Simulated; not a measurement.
# TaNi2: a trial structure relaxed, part 2 of 2

Aim: relax TaNi2 from this start, structure listed in a database for this formula (I4/mmm, No. 139), and see where it ends.

DFT PBE, scalar-relativistic, plane waves, PAW. Earlier steps stand in the parts before.

### 4 Full relaxation

input.yaml reads:

```yaml
crystal:
  lattice:
    - [-1.5876452434, 1.5876452434, 3.9482003282]
    - [1.5876452434, -1.5876452434, 3.9482003282]
    - [1.5876452434, 1.5876452434, -3.9482003282]
  atoms:
    - { symbol: Ta, position: [0.0, 0.0, 0.0] }
    - { symbol: Ni, position: [0.3335748256, 0.3335748256, 0.0] }
    - { symbol: Ni, position: [0.6664251744, 0.6664251744, 0.0] }
basis:
  ecutwfc: 420
kpoints:
  mp_grid: { grid: [20, 20, 20] }
hamiltonian:
  xc: pbe
scf:
  occupations: { method: gaussian, width: 0.1 }
output:
  forces: true
  stress: true
  eigenvalues: true
relax:
  adjacent_minimum: "off"
  f_tol: 0.01
  max_steps: 80
  cell: { stress_tol: 0.05 }
```

Started as:

```sh
$ dft run input.yaml --threads 1 --pin off --max-ram 2560MiB --backend cpu --events-out ev --progress --plain --runs-dir out
```

The program printed:

```text
Warning: RAYON_NUM_THREADS=1 ignored (pool sized by the plan → 1); use --threads N
basis.fft_grid_basis auto: the FFT boxes are laid along the combinations [[1, 0, 1], [0, 1, 1], [0, 0, 1]] of the cell's own vectors, 3.175, 3.175 and 4.542 Å long. The dense box has 24×24×32 points. Along the cell's own vectors, as sized, it would have 32×32×32, 1.78 times as many. Of the 16 symmetry operations that the crystal satisfies within crystal.symmetry.tolerance (time reversal apart; of a slab, those that keep its plane) the dense box along the cell's own vectors carries 16, and the one as laid loses 12 of those. basis.fft_grid_basis: typed keeps the cell's own vectors: state it where this run's energies or levels are differenced outside the engine with another run's, or held beside a run that keeps those vectors.
Engine: dft, x86_64-unknown-linux-gnu
Pseudopotentials: kind: paw
Pseudopotential: Ta, paw, valence charge 13, recommended cutoff 420 eV (normal), Ta.paw
Pseudopotential: Ni, paw, valence charge 18, recommended cutoff 420 eV (normal), Ni.paw
Functional definition: PBE
  parameter kappa = 0.804
  parameter beta = 0.06672455060314922
  exchange = pbe_x(kappa = kappa, mu = beta*pi^2/3)
  correlation = pbe_c(beta = beta)
Crystal: 3 atoms, lattice volume = 39.808 Å³
Basis set: ecut = 420 eV, 769 PW (Γ), FFT grids on a1+a3, a2+a3, a3, exchange–correlation on 48×48×64 points (8 copies of the dense FFT grid, shifted against one another)
Bands: 30, of which v1, the nominal top of the filled ones, is band 25 counted from 1 (24 counted from 0)
Symmetry: 16 space group operations
Space group: I4/mmm (ITA 139), of the structure as read, at distance tolerance 3.4e-5 Å
k-points: 641 of 8000
Non-local potential: Ta, projectors of the file, l = 0: 3, l = 1: 2, l = 2: 2, l = 3: 1
Non-local potential: Ni, projectors of the file, l = 0: 3, l = 1: 2, l = 2: 3, l = 3: 1
PAW form: soft (Blöchl's): semilocal exchange-correlation on the pseudo side does not see the compensation charge
PAW one-centre angular grid: Ta, 590 points (default); XC on 64 Gauss nodes
PAW one-centre angular grid: Ni, 590 points (default); XC on 64 Gauss nodes
Initial density: superposition of atomic densities (neutral atoms: chi_scale 0, normalization atom), corrected by the library's trained network
Initial wavefunctions: pseudopotential atomic-orbital guess
Functional: x = pbe(κ = 0.804, μ = 0.2195149727645171), c = pbe(β = 0.06672455060314922)
SCF iter   1: F=—  HF=-21612.728164 eV  |F-HF|=—  |Δ(HF+E_count)|=         —  Δρ=3.39e-3  dr2=3.65e-3  ethr=1.77e-3  ⟨swp⟩=5.2  Hψ=64293  notcnv=0
preconditioner: auto → Kerker (q_TF=auto, 2.824 Å⁻¹)  [metal: Δε(μ)=0.006 eV  Ē_g=5.472 eV  σ=0.100 eV  W_gap=0.03  n_scr=14 (ndim 8)  ℏωp=29.4 eV  f_vac=0.000  D(μ)=1.26/eV (n_scr^D=10)]
SCF iter   2: F=—  HF=-21612.730147 eV  |F-HF|=—  |Δ(HF+E_count)|=   1.98e-3  Δρ=1.92e-3  dr2=1.22e-3  ethr=7.45e-6  ⟨swp⟩=2.0  Hψ=40033  notcnv=0
SCF iter   3: F=—  HF=-21612.730119 eV  |F-HF|=—  |Δ(HF+E_count)|=   2.77e-5  Δρ=7.44e-4  dr2=2.02e-4  ethr=2.48e-6  ⟨swp⟩=1.9  Hψ=23149  notcnv=0
SCF iter   4: F=—  HF=-21612.730101 eV  |F-HF|=—  |Δ(HF+E_count)|=   1.86e-5  Δρ=2.17e-4  dr2=1.48e-5  ethr=4.13e-7  ⟨swp⟩=1.1  Hψ=18695  notcnv=0
SCF iter   5: F=—  HF=-21612.730097 eV  |F-HF|=—  |Δ(HF+E_count)|=   3.26e-6  Δρ=2.48e-5  dr2=1.34e-7  ethr=3.01e-8  ⟨swp⟩=2.3  Hψ=25573  notcnv=0
SCF iter   6: F=-21612.730097 eV  HF=-21612.730097 eV  |F-HF|=5.84e-8  |Δ(HF+E_count)|=   2.39e-8  Δρ=1.49e-5  dr2=7.03e-8  ethr=2.04e-10  ⟨swp⟩=7.6  Hψ=84478  notcnv=0
SCF 1 converged in 6 iterations: F = -21612.730097 eV  dr2 = 7.03e-8
relax step   1: F+E_penalty+E_count = -21612.73009720 eV  Δ(F+E_penalty+E_count) = +0.000e0 eV  max|allowed force component| = 3.944e-2 eV/Å  Δτ_max = 0.0000 Å  P = -0.068 GPa  Ω = 39.808 Å³  (6 SCF iters, dr2 threshold 1.00e-7 eV, accepted)
Crystal: 3 atoms, lattice volume = 39.791 Å³
Initial density: handed on by an earlier stage of this run
Initial wavefunctions: those handed on with the density
iter 1 solved again at ethr=2.05e-7 eV; its pass at ethr=3.10e-3 eV (dr2=1.00e-4 eV) is discarded
SCF iter   1: F=—  HF=-21612.730220 eV  |F-HF|=—  |Δ(HF+E_count)|=         —  Δρ=4.06e-4  dr2=1.01e-4  ethr=2.05e-7  ⟨swp⟩=2.6  Hψ=77461  notcnv=0
preconditioner: auto → Kerker (q_TF=auto, 2.825 Å⁻¹)  [metal: Δε(μ)=0.009 eV  Ē_g=5.463 eV  σ=0.100 eV  W_gap=0.05  n_scr=14 (ndim 8)  ℏωp=29.4 eV  f_vac=0.000  D(μ)=1.27/eV (n_scr^D=10)]
SCF iter   2: F=—  HF=-21612.730213 eV  |F-HF|=—  |Δ(HF+E_count)|=   6.53e-6  Δρ=1.94e-4  dr2=3.33e-5  ethr=2.05e-7  ⟨swp⟩=1.0  Hψ=19230  notcnv=0
SCF iter   3: F=—  HF=-21612.730200 eV  |F-HF|=—  |Δ(HF+E_count)|=   1.36e-5  Δρ=6.40e-5  dr2=2.39e-6  ethr=6.81e-8  ⟨swp⟩=2.4  Hψ=26200  notcnv=0
SCF iter   4: F=—  HF=-21612.730199 eV  |F-HF|=—  |Δ(HF+E_count)|=   4.76e-7  Δρ=2.57e-5  dr2=1.85e-7  ethr=4.87e-9  ⟨swp⟩=2.1  Hψ=26804  notcnv=0
iter 5 did not close the SCF: its close was put off for the readings that it lacked (scf_convergence_deferred on its scf_iter line)
SCF iter   5: F=-21612.730199 eV  HF=-21612.730199 eV  |F-HF|=1.57e-9  |Δ(HF+E_count)|=   2.97e-8  Δρ=3.50e-6  dr2=3.99e-9  ethr=3.78e-10  ⟨swp⟩=2.5  Hψ=29035  notcnv=0
SCF iter   6: F=-21612.730199 eV  HF=-21612.730199 eV  |F-HF|=2.15e-10  |Δ(HF+E_count)|=  3.60e-10  Δρ=1.15e-6  dr2=5.02e-10  ethr=8.14e-12  ⟨swp⟩=2.0  Hψ=60267  notcnv=0
SCF 2 converged in 6 iterations: F = -21612.730199 eV  dr2 = 5.02e-10
relax step   2: F+E_penalty+E_count = -21612.73019941 eV  Δ(F+E_penalty+E_count) = -1.022e-4 eV  max|allowed force component| = 1.616e-2 eV/Å  Δτ_max = 0.0017 Å  P = +0.058 GPa  Ω = 39.791 Å³  energy of the carried Pulay correction = +6.360e-6 eV  (6 SCF iters, dr2 threshold 9.72e-8 eV, accepted)
Crystal: 3 atoms, lattice volume = 39.820 Å³
iter 1 solved again at ethr=5.02e-8 eV; its pass at ethr=3.10e-3 eV (dr2=2.46e-5 eV) is discarded
SCF iter   1: F=—  HF=-21612.730218 eV  |F-HF|=—  |Δ(HF+E_count)|=         —  Δρ=1.83e-4  dr2=2.32e-5  ethr=5.02e-8  ⟨swp⟩=2.1  Hψ=81185  notcnv=0
preconditioner: auto → Kerker (q_TF=auto, 2.824 Å⁻¹)  [metal: Δε(μ)=0.010 eV  Ē_g=5.460 eV  σ=0.100 eV  W_gap=0.06  n_scr=14 (ndim 8)  ℏωp=29.4 eV  f_vac=0.000  D(μ)=1.27/eV (n_scr^D=10)]
SCF iter   2: F=—  HF=-21612.730213 eV  |F-HF|=—  |Δ(HF+E_count)|=   5.02e-6  Δρ=1.12e-4  dr2=1.08e-5  ethr=4.73e-8  ⟨swp⟩=1.0  Hψ=19230  notcnv=0
SCF iter   3: F=—  HF=-21612.730208 eV  |F-HF|=—  |Δ(HF+E_count)|=   4.43e-6  Δρ=2.16e-5  dr2=1.69e-7  ethr=2.20e-8  ⟨swp⟩=2.0  Hψ=27087  notcnv=0
SCF iter   4: F=—  HF=-21612.730208 eV  |F-HF|=—  |Δ(HF+E_count)|=   4.47e-8  Δρ=1.06e-5  dr2=2.96e-8  ethr=3.46e-10  ⟨swp⟩=2.0  Hψ=29597  notcnv=0
iter 5 did not close the SCF: its close was put off for the readings that it lacked (scf_convergence_deferred on its scf_iter line)
SCF iter   5: F=-21612.730208 eV  HF=-21612.730208 eV  |F-HF|=1.02e-9  |Δ(HF+E_count)|=   3.53e-9  Δρ=2.64e-6  dr2=2.00e-9  ethr=6.04e-11  ⟨swp⟩=2.7  Hψ=30736  notcnv=0
SCF iter   6: F=-21612.730208 eV  HF=-21612.730208 eV  |F-HF|=8.00e-11  |Δ(HF+E_count)|=  1.09e-10  Δρ=6.55e-7  dr2=1.50e-10  ethr=4.09e-12  ⟨swp⟩=2.1  Hψ=58185  notcnv=0
SCF 3 converged in 6 iterations: F = -21612.730208 eV  dr2 = 1.50e-10
relax step   3: F+E_penalty+E_count = -21612.73020841 eV  Δ(F+E_penalty+E_count) = -9.007e-6 eV  max|allowed force component| = 2.739e-3 eV/Å  Δτ_max = 0.0016 Å  P = -0.067 GPa  Ω = 39.820 Å³  energy of the carried Pulay correction = -4.602e-6 eV  (6 SCF iters, dr2 threshold 1.63e-8 eV, accepted)
Crystal: 3 atoms, lattice volume = 39.806 Å³
iter 1 solved again at ethr=2.96e-9 eV; its pass at ethr=3.10e-3 eV (dr2=1.45e-6 eV) is discarded
SCF iter   1: F=—  HF=-21612.730222 eV  |F-HF|=—  |Δ(HF+E_count)|=         —  Δρ=7.37e-5  dr2=1.54e-6  ethr=2.96e-9  ⟨swp⟩=2.0  Hψ=83769  notcnv=0
preconditioner: auto → Kerker (q_TF=auto, 2.824 Å⁻¹)  [metal: Δε(μ)=0.009 eV  Ē_g=5.462 eV  σ=0.100 eV  W_gap=0.05  n_scr=14 (ndim 8)  ℏωp=29.4 eV  f_vac=0.000  D(μ)=1.27/eV (n_scr^D=10)]
SCF iter   2: F=—  HF=-21612.730218 eV  |F-HF|=—  |Δ(HF+E_count)|=   4.57e-6  Δρ=2.52e-5  dr2=2.23e-7  ethr=2.96e-9  ⟨swp⟩=1.0  Hψ=19230  notcnv=0
SCF iter   3: F=—  HF=-21612.730218 eV  |F-HF|=—  |Δ(HF+E_count)|=   3.68e-8  Δρ=7.45e-6  dr2=2.58e-8  ethr=4.55e-10  ⟨swp⟩=1.0  Hψ=19257  notcnv=0
iter 4 did not close the SCF: its close was put off for the readings that it lacked (scf_convergence_deferred on its scf_iter line)
SCF iter   4: F=-21612.730218 eV  HF=-21612.730218 eV  |F-HF|=4.03e-9  |Δ(HF+E_count)|=   4.07e-9  Δρ=3.44e-6  dr2=5.38e-9  ethr=5.26e-11  ⟨swp⟩=2.0  Hψ=26506  notcnv=0
iter 5 did not close the SCF: its close was put off for the readings that it lacked (scf_convergence_deferred on its scf_iter line)
SCF iter   5: F=-21612.730218 eV  HF=-21612.730218 eV  |F-HF|=1.16e-10  |Δ(HF+E_count)|=  8.48e-10  Δρ=3.86e-7  dr2=1.29e-10  ethr=1.10e-11  ⟨swp⟩=1.2  Hψ=19416  notcnv=0
SCF iter   6: F=-21612.730218 eV  HF=-21612.730218 eV  |F-HF|=3.64e-12  |Δ(HF+E_count)|=  4.73e-11  Δρ=1.51e-7  dr2=9.71e-12  ethr=1.00e-12  ⟨swp⟩=2.0  Hψ=56674  notcnv=0
SCF 4 converged in 6 iterations: F = -21612.730218 eV  dr2 = 9.71e-12
relax step   4: F+E_penalty+E_count = -21612.73021761 eV  Δ(F+E_penalty+E_count) = -9.195e-6 eV  max|allowed force component| = 2.715e-4 eV/Å  Δτ_max = 0.0003 Å  P = +0.004 GPa  Ω = 39.806 Å³  energy of the carried Pulay correction = +7.183e-7 eV  (6 SCF iters, dr2 threshold 1.44e-8 eV, accepted)
Initial wavefunctions: pseudopotential atomic-orbital guess (no wavefunctions were taken with the density)
iter 1 solved again at ethr=6.15e-8 eV; its pass at ethr=3.10e-3 eV (dr2=3.01e-5 eV) is discarded
SCF iter   1: F=—  HF=-21612.730220 eV  |F-HF|=—  |Δ(HF+E_count)|=         —  Δρ=2.53e-6  dr2=1.30e-9  ethr=6.15e-8  ⟨swp⟩=3.0  Hψ=123223  notcnv=0
eigensolver tolerance schedule: the retry pair's looser diagonalisation over-reported the residual by 23113.30 of it (diagonalisation noise at 0.85 of the residual, at the tolerance the schedule requests for it); recorded, not acted on — ethr = c·dr2/N_el stays at c = 1.0e-1
SCF iter   2: F=—  HF=-21612.730217 eV  |F-HF|=—  |Δ(HF+E_count)|=   3.80e-6  Δρ=1.89e-6  dr2=7.76e-10  ethr=2.66e-12  ⟨swp⟩=3.0  Hψ=50655  notcnv=0
SCF iter   3: F=—  HF=-21612.730217 eV  |F-HF|=—  |Δ(HF+E_count)|=  7.64e-11  Δρ=1.02e-6  dr2=2.15e-10  ethr=1.58e-12  ⟨swp⟩=1.0  Hψ=19230  notcnv=0
iter 4 did not close the SCF: its close was put off for the readings that it lacked (scf_convergence_deferred on its scf_iter line)
SCF iter   4: F=-21612.730217 eV  HF=-21612.730217 eV  |F-HF|=7.28e-12  |Δ(HF+E_count)|=  3.64e-11  Δρ=2.13e-7  dr2=7.35e-12  ethr=1.00e-12  ⟨swp⟩=1.0  Hψ=19230  notcnv=0
iter 5 did not close the SCF: its close was put off for the readings that it lacked (scf_convergence_deferred on its scf_iter line)
SCF iter   5: F=-21612.730217 eV  HF=-21612.730217 eV  |F-HF|=1.09e-11  |Δ(HF+E_count)|=  3.64e-12  Δρ=1.37e-7  dr2=4.55e-12  ethr=1.00e-12  ⟨swp⟩=1.0  Hψ=19230  notcnv=0
iter 6 did not close the SCF: its close was put off for the readings that it lacked (scf_convergence_deferred on its scf_iter line)
SCF iter   6: F=-21612.730217 eV  HF=-21612.730217 eV  |F-HF|=0.00e0  |Δ(HF+E_count)|=  7.28e-12  Δρ=1.23e-7  dr2=3.47e-12  ethr=1.00e-12  ⟨swp⟩=1.0  Hψ=19230  notcnv=0
iter 7 did not close the SCF: its close was put off for the readings that it lacked (scf_convergence_deferred on its scf_iter line)
SCF iter   7: F=-21612.730217 eV  HF=-21612.730217 eV  |F-HF|=7.28e-12  |Δ(HF+E_count)|=  3.64e-12  Δρ=8.46e-8  dr2=1.50e-12  ethr=1.00e-12  ⟨swp⟩=1.0  Hψ=19230  notcnv=0
SCF iter   8: F=-21612.730217 eV  HF=-21612.730217 eV  |F-HF|=1.09e-11  |Δ(HF+E_count)|=  7.28e-12  Δρ=4.86e-8  dr2=4.88e-13  ethr=1.00e-12  ⟨swp⟩=3.0  Hψ=72372  notcnv=0
SCF 5 converged in 8 iterations: F = -21612.730217 eV  dr2 = 4.88e-13
relax step   5: F+E_penalty+E_count = -21612.73021656 eV  Δ(F+E_penalty+E_count) = +1.051e-6 eV  max|allowed force component| = 2.694e-4 eV/Å  Δτ_max = 0.0000 Å  P = +0.004 GPa  Ω = 39.806 Å³  stress off target by 6.01e-3 GPa  SCF on the basis re-selected at this cell (its energy is not comparable with the rows above)  (8 SCF iters)
basis re-selected at this cell: Δ(F+E_penalty+E_count) = +1.051e-6 eV, ΔP = +0.000 GPa vs the last step (what re-selecting the basis moved, of the pressure what is left beyond the Pulay correction that the steps carried, after the strain that the cell walked since its last selection, with what the two solves' SCF thresholds leave and, on support functions, any second-order correction that the steps lacked; it is no measure of the basis error at this ecutwfc). This SCF's stress stands 6.01e-3 GPa from its target on what of the cell is left free (relax.cell.stress_tol is 5.00e-2 GPa) and its largest allowed force component is 2.69e-4 eV/Å (relax.f_tol is 1.00e-2 eV/Å): within both
SCF converged after 8 iterations
Free energy (F): -21612.730217 eV
Harris-Foulkes:  -21612.730217 eV  (|F-HF|=1.09e-11)
Internal energy: -21612.723888 eV  (E = F + TS)
E sigma→0 (E₀):  -21612.727052 eV
Entropy (-TS):   -0.006329 eV (-2.110 meV/atom)
Fermi energy:    18.719909 eV
--- Per-component energies (eV) ---
  E_band       = -668.371792
  E_kinetic    = 931.840742
  E_local      = -8077.715615  (includes V_loc(G=0)·N_el)
  E_nonlocal   = 1282.317740
  E_hartree    = 3390.601886
  E_xc         = -388.942093
  E_vxc        = -423.898919  (∫ρ·V_xc dr)
  E_paw        = -11654.984699  (= ΣΔE_a)
  E_vpaw       = -1162.120577  (= ΣTr[D̂ρ^β])
  E_aug_tail   = 0.001142  (compensation charges beyond the density's cutoff)
  E_ewald      = -7095.842990
  E_smearing   = -0.006329  (= −TS)
  E_closure    = 0.000000  (closes the sum)
  Σ components = -21612.730217   (vs F -21612.730217, Δ=0.00e0)
--- Forces (eV/Å), atoms counted from 1 ---
  atom   1  Ta    -0.00000000     0.00000000     0.00000000
  atom   2  Ni    -0.00000000     0.00000000    -0.00026939
  atom   3  Ni     0.00000000     0.00000000     0.00026939
  max |Σ_I F_I| component: 1.39e-17 eV/Å
--- Stress (GPa, compression-positive) ---
        0.003637       0.000000       0.000000
        0.000000       0.003637       0.000000
        0.000000       0.000000       0.006013
  P = ⅓ Tr σ = 0.0044 GPa (0.044 kbar)
--- Band table (eV; the first three rows and the last of 641) ---
  k-point 0: bands = ["-84.5840", "-84.5694", "-49.3837", "-45.0304", "-44.9747", "-44.9747", "-44.9724", "-44.9347", "-44.9347", "-15.8761", "-15.7613", "-15.7613", "9.8046", "15.1552", "15.1924", "15.6365", "15.9641", "16.1402", "16.8865", "16.8865", "16.8920", "16.8920", "17.4427", "17.6781", "19.2255", "19.5707", "19.5707", "22.3478", "22.9587", "27.8637"]
  k-point 1: bands = ["-84.5838", "-84.5696", "-49.3831", "-45.0304", "-44.9783", "-44.9750", "-44.9680", "-44.9356", "-44.9347", "-15.8746", "-15.7688", "-15.7680", "9.9021", "15.1851", "15.2174", "15.6239", "15.9563", "16.1502", "16.8318", "16.8602", "16.8875", "16.9242", "17.4594", "17.5953", "19.2353", "19.5299", "19.6333", "22.2642", "23.1259", "27.8443"]
  k-point 2: bands = ["-84.5834", "-84.5699", "-49.3814", "-45.0304", "-44.9820", "-44.9759", "-44.9621", "-44.9384", "-44.9347", "-15.8702", "-15.7903", "-15.7876", "10.1891", "15.2644", "15.2896", "15.5914", "15.9166", "16.1769", "16.6851", "16.7482", "16.8874", "17.0146", "17.4945", "17.4948", "19.2730", "19.4098", "19.7521", "22.0066", "23.5649", "27.8015"]
  k-point 640: bands = ["-84.5812", "-84.5722", "-49.3855", "-45.0022", "-44.9976", "-44.9779", "-44.9779", "-44.9315", "-44.9315", "-15.8935", "-15.7606", "-15.7606", "12.0476", "13.0120", "14.1488", "14.5870", "16.4613", "16.4613", "16.6121", "16.9102", "16.9102", "17.1267", "17.1499", "17.9391", "18.9430", "21.4268", "21.4268", "21.4347", "22.3782", "25.2030"]
--- Relaxed structure (4 steps of the walk, 4 accepted, 1 SCFs on fresh bases) ---
  F+E_penalty+E_count = -21612.73021656 eV   max|allowed force component| = 2.694e-4 eV/Å   (the final SCF, on the basis selected at the relaxed cell)
  cell:  # Å, volume = 39.8057 Å³
    - [-1.5874271901710484, 1.5874271901710484, 3.9490944402976105]
    - [1.5874271901710484, -1.5874271901710484, 3.9490944402976105]
    - [1.5874271901710484, 1.5874271901710484, -3.9490944402976105]
  atoms:
    - { symbol: Ta, position: [5.263294643607771e-20, 5.263294643607769e-20, -1.0424848075085922e-35] }
    - { symbol: Ni, position: [0.3339518597105839, 0.3339518597105839, 1.3646271516242027e-35] }
    - { symbol: Ni, position: [0.6660481402894161, 0.6660481402894161, 2.664480297264927e-35] }
```

Run time: 3.1 min. Hardware: 1 thread of an x86-64 CPU, shared host; peak memory 0.95 GiB.

The steps of the relaxation:

| step | E - E(step 1) (eV/cell) | largest force component (eV/Å) | pressure (GPa) | volume (Å³) |
| --- | --- | --- | --- | --- |
| 1 | 0.0000 | 0.0394 | -0.07 | 39.81 |
| 2 | -0.0001 | 0.0162 | 0.06 | 39.79 |
| 3 | -0.0001 | 0.0027 | -0.07 | 39.82 |
| 4 | -0.0001 | 0.0003 | 0.00 | 39.81 |
| 5 | -0.0001 | 0.0003 | 0.00 | 39.81 |

Step 1 is the start. Step 5 repeats the geometry before it on a plane-wave basis chosen anew for that cell, so its energy need not be comparable with the rows above.

Lengths and angles in the start's conventional setting:

|  | before | after | change |
| --- | --- | --- | --- |
| a (Å) | 3.175 | 3.175 | 0.0 % |
| b (Å) | 3.175 | 3.175 | 0.0 % |
| c (Å) | 7.896 | 7.898 | 0.0 % |
| volume (Å³/atom) | 13.27 | 13.27 | 0.0 % |
| shortest distance (Å) | 2.602 | 2.600 | -0.1 % |
| space group (0.01 Å) | I4/mmm | I4/mmm | same |

The run keeps the 16 symmetry operations of the start, so it could not have lowered the symmetry.

### 5 Results

This closing draws on all 2 parts. Changes of volume or cell count from the first structure of part 1.

Formation energies count from the elements, computed with the same settings in runs not shown here.

```
                          quantity                                                                      value
               cell (conventional)  a = 3.175 Å, b = 3.175 Å, c = 7.898 Å, α = 90.00°, β = 90.00°, γ = 90.00°
                       space group                                                           I4/mmm (No. 139)
                            volume                                                              13.27 Å³/atom
                   gap on the mesh                                                               none (metal)
formation energy from the elements                                                             -0.345 eV/atom
```

In words: The space group stayed I4/mmm, and from the first guess the volume went from 12.92 to 13.27 Å³/atom. With -0.34 eV/atom it lies under the elements, which doesn't yet make it stable against other compounds of them. Spin-orbit coupling is left out for Ta. A spin-polarised run here lost its starting moments, which speaks against magnetism, though one start doesn't rule it out.
